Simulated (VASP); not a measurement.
Crystal: TcNi.

```xyz
2
Lattice="2.6542 0.0000 0.0000 -1.3271 2.2986 0.0000 0.0000 0.0000 4.2009" Properties=species:S:1:pos:R:3 pbc="T T T"
Tc    1.3271    0.7662    0.0000
Ni    0.0000    0.0000    2.1005
```

The cell comes from a database or a generator and needn't be the stable form of this composition.

| Item | Value |
| --- | --- |
| Program | VASP 6.6.1 |
| Task | relaxation of cell and atoms |
| Functional | LAK |
| Potentials or basis | VASP PAW PBE potentials, release 64 (Tc_pv, Ni) |
| Cutoff | 600 eV |
| k mesh | 11 × 11 × 6 |
| Occupations | methfessel-paxton, width 0.1 eV |
| Spin | collinear spin, ferromagnetic start |
| Starting moments | [0.0, 1.0] μB |

At the start: pressure 4.5 GPa; volume 12.81 Å³/atom.

Q: Where does the relaxation end?

A: Over 8 steps the energy falls by 5.5 meV/atom and the volume is 13.06 Å³/atom (+1.9 %); space group P-6m2 (No. 187, to 0.05 Å); moment 0.47 μB per cell.

The path:
```tsv
step	energy change (eV)	largest force (eV/Å)	pressure (GPa)	volume (Å³)
1	0.0000	0.0000	4.49	25.63
2	0.0110	0.0000	-7.29	26.98
3	-0.0088	0.0000	-0.47	26.14
4	-0.0087	0.0000	-0.71	26.19
5	-0.0087	0.0000	-1.03	26.22
6	-0.0087	0.0000	-0.91	26.20
7	-0.0109	0.0000	0.15	26.11
8	-0.0110	0.0000	-0.05	26.12
```

Final structure:
```
Tc Ni
1.0
     2.65261    0.00000    0.00000
    -1.32630    2.29723    0.00000
     0.00000    0.00000    4.28616
Tc Ni
1 1
Cartesian
  1.3263 0.7657 0.0000
  0.0000 0.0000 2.1431
```

Caveat: the PAW data sets were made with another functional, which shifts forces and pressure a little.

Time and hardware: the LAK cell relaxation behind this (2 atoms in its input) took 9.6 min of wall time on one MPI rank of Intel Xeon 6975P-C (Granite Rapids). The command was `mpirun -np 1 vasp_std > vasp.out`. The host was shared with other jobs, which can slow a run.
